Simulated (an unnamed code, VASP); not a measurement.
## One calculation of BaO, two programs

```
CELL_PARAMETERS angstrom
3.81863 0.00000 0.00000
-1.90932 3.30703 0.00000
0.00000 0.00000 6.65420
ATOMIC_POSITIONS crystal
Ba 0.66667 0.33333 0.75000
Ba 0.33333 0.66667 0.25000
O 0.00000 0.00000 0.00000
O 0.00000 0.00000 0.50000
```

The cell comes from a database or a generator and needn't be the stable form of this composition.

Alike in both runs: task single point; functional HSE(alpha, omega); k mesh 4 × 4 × 2; occupations fermi-dirac, width 0.05 eV; no spin polarisation.

|  | VASP | unnamed code |
| --- | --- | --- |
| version | VASP 6.6.1 | unnamed code |
| potentials or method | VASP PAW PBE potentials, release 64 (Ba_sv, O) | unnamed-code PAW |
| plane-wave cutoff (eV) | 520 | 420 |
| valence electrons in the cell | 32 | 32 |

The unnamed code gave:

```
gap on the k mesh at the Fermi level (eV)       : 3.81
least direct gap on the mesh (eV)               : 3.87
pressure (GPa)                                  : -2.0
largest component of the traceless stress (GPa) : 0.06
```

Estimate VASP's values.

gap on the k mesh at the Fermi level (eV): 3.68; least direct gap on the mesh (eV): 3.76; pressure (GPa): -0.4; largest component of the traceless stress (GPa): 0.10.

Caveats: the k mesh is coarse (spacing up to 0.47 Å⁻¹), so the values aren't converged, least of all with exact exchange; spin-orbit coupling is left out, which moves the levels of the heavy elements; the PAW data sets were made with another functional, which shifts forces and pressure a little (VASP); the PAW data sets come from PBE, with cores solved anew for the run's functional, which leaves a small shift of forces and pressure (unnamed code); the thresholds are loose for stress (unnamed code). A k mesh can miss the band edges.

Cost of the runs:

- unnamed code: 7.9 s of wall time on 1 NVIDIA H100 GPU, with 2 threads of an AMD EPYC 7R13 (Zen 3).

Each run was timed once on a shared host, so it is rough. A time includes anything else that the run computed. The unnamed code was a development build.
